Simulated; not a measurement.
**LiCoO2 under changes of volume**

One of the cells (8.642 Å³/atom); the others are scaled copies at fixed shape and fractional positions:

```
Co O Li
1.0
     2.99353    0.00000    0.00000
     0.00000    2.99353    0.00000
     0.00000    0.00000    3.85743
Co O Li
1 2 1
Direct
  0.50000 0.50000 0.50000
  0.50000 0.50000 0.00000
  0.00000 0.00000 0.50000
  0.00000 0.00000 0.00000
```

Measurements of this composition are mostly on another form, of space group No. 166.

* Program: an electronic-structure code
* Functional: PBE
* Potentials or basis: built-in PAW
* Cutoff: 420 eV (not typed: the program's choice for these potentials)
* k mesh: 9 × 9 × 7
* Occupations: fermi-dirac, width 0.05 eV
* Spin: collinear spin, ferromagnetic start
* Starting moments: [2.0, 0.0, 0.0, 0.0] μB

| volume (Å³/atom) | energy over the lowest point (meV/atom) | pressure (GPa) | moment (μB per cell) |
| --- | --- | --- | --- |
| 8.123 | 0.00 | 1.5 | 2.42 |
| 8.296 | 0.11 | -1.7 | 2.50 |
| 8.469 | ? | ? | ? |
| 8.642 | 10.17 | -7.5 | 2.61 |
| 8.815 | 19.64 | -9.9 | 2.64 |
| 8.987 | 31.72 | -12.2 | 2.68 |
| 9.160 | 46.07 | -14.1 | 2.72 |

What does the run at 8.469 Å³/atom give?

Energy over the lowest point 3.57 meV/atom; pressure -4.7 GPa; moment 2.56 μB per cell.

Worked out: A Birch-Murnaghan fit of order 3 (a polynomial in V^(-2/3)) to the other rows has its minimum at 8.21 Å³/atom with B0 = V·E''(V) = 158 GPa and B' = 3.4 at fixed shape and positions, which overstates the stiffness. It gives 3.58 meV/atom at 8.469 Å³/atom, against the run's 3.57, and -dE/dV = -4.7 GPa, against -4.7. A parabola through the other rows of the moment, of slope 0.322 μB per Å³/atom there, gives 2.55 μB, against the run's 2.56.

Energies are extrapolated to zero smearing.

Caveats: a cell with one magnetic atom can't hold antiferromagnetic order, which such compounds often take.

Timing: 7 timed runs behind this (PBE single point; inputs of 4 atoms) needed 15 to 25 s of wall time each (median 19 s), on 2 threads of Intel Xeon at 2.5 GHz (Skylake/Cascade Lake). Launch command: `dft run input.yaml --threads 2 --pin off --max-ram 5120MiB --backend cpu --events-out ev --progress --plain --runs-dir out`. The hosts were shared with other jobs. The program was a development build.
